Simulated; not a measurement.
Li$_{3}$BrO: computed DOS

```cif
data_structure
_symmetry_space_group_name_H-M 'Pm-3m'
_symmetry_Int_Tables_number 221
_cell_length_a 4.0560
_cell_length_b 4.0560
_cell_length_c 4.0560
_cell_angle_alpha 90.000
_cell_angle_beta 90.000
_cell_angle_gamma 90.000
_cell_volume 66.73
loop_
_atom_site_label
_atom_site_type_symbol
_atom_site_symmetry_multiplicity
_atom_site_Wyckoff_symbol
_atom_site_fract_x
_atom_site_fract_y
_atom_site_fract_z
_atom_site_occupancy
Li1 Li 3 d 0.50000 0.00000 0.00000 1
Br1 Br 1 b 0.50000 0.50000 0.50000 1
O1 O 1 a 0.00000 0.00000 0.00000 1
```

The runs use the primitive cell with vectors (4.056, 0.000, 0.000), (0.000, 4.056, 0.000), (0.000, 0.000, 4.056) Å, to which the k mesh refers.

The cell is COD entry 7223666, as deposited and not checked against the literature; nothing was relaxed.

The calculation used DFT, PBE, all-electron LAPW, scalar-relativistic.

Numerical set-up: a Γ-centred 5×5×5 k mesh, Fermi–Dirac smearing of 0.01 eV, basis error target 1 meV/atom, no spin polarisation.

States per eV and cell, averaged over 0.6 eV, from -4.0 to 5.4 eV, with energies (bin centres) from the valence-band top; empty bins are left out. The partial columns, the largest 3 alone, are projections on Löwdin-orthogonalised atomic shells (those that the program's projection atoms carry: the occupied ones and, for some elements, an empty d or f shell; other empty shells have no column), summed over atoms of an element. Weights on diffuse s and p shells depend on that basis and aren't pure angular character.

```csv
E (eV),total,Br 4p,O 2p,Li 2s
-3.8,2.87,2.29,0.21,0.32
-3.2,3.12,2.53,0.26,0.27
-2.6,3.30,2.92,0.22,0.09
-2.0,0.71,0.67,0.03,0.00
-0.8,6.17,0.41,5.30,0.24
-0.2,3.83,0.55,3.08,0.12
4.6,0.30,0.01,0.01,0.12
5.2,1.59,0.04,0.10,0.63
```

(1) Which of the resolved shells contributes most in the top eV of the valence band?

Results:

(1) O 2p, with 84 % of all states there; Br 4p follows with 10 %.

The run behind this (5 atoms in its input) took 14 s of wall time on 2 threads (processor not recorded). The program was a development build.
